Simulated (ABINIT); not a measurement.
Crystal: NbAl3.

```xyz
4
Lattice="-1.9170 1.9170 4.2925 1.9170 -1.9170 4.2925 1.9170 1.9170 -4.2925" Properties=species:S:1:pos:R:3 pbc="T T T"
Nb    0.0000    0.0000    0.0000
Al    1.9170    0.0000    2.1462
Al    0.0000    1.9170    2.1462
Al    0.0000    0.0000    4.2925
```

The cell comes from a database or a generator and needn't be the stable form of this composition.

- Program: ABINIT 10.8.3 (patched build)
- Task: relaxation of cell and atoms
- Functional: LDA
- Potentials or basis: JTH PAW LDA v2.0
- Cutoff: 435 eV
- k mesh: 10 × 10 × 10
- Occupations: fermi-dirac, width 0.05 eV
- Spin: no spin polarisation

At the start: pressure -4.0 GPa; volume 15.77 Å³/atom.

Task: Where does the relaxation end?

Result: Over 4 steps the energy falls by 6.3 meV/atom and the volume is 15.29 Å³/atom (-3.0 %); space group I4/mmm (No. 139, to 0.05 Å).

Step by step:
```
step  energy change (eV)  largest force (eV/Å)  pressure (GPa)  volume (Å³)
   1              0.0000                0.0000           -4.05        63.10
   2             -0.0160                0.0000           -2.49        62.32
   3             -0.0251                0.0000            0.10        61.13
   4             -0.0251                0.0000            0.00        61.17
```

Final structure:
```
Nb Al
1.0
    -1.89598    1.89598    4.25440
     1.89598   -1.89598    4.25440
     1.89598    1.89598   -4.25440
Nb Al
1 3
Direct
  0.00000 0.00000 0.00000
  0.25000 0.75000 0.50000
  0.75000 0.25000 0.50000
  0.50000 0.50000 0.00000
```

Timing: the LDA cell relaxation behind this (4 atoms in its input) needed 5.4 min (wall time) on one thread of Arm Neoverse V2. Launch command: `abinit run.abi > log 2>&1`. The host was shared with other jobs, which can slow a run.
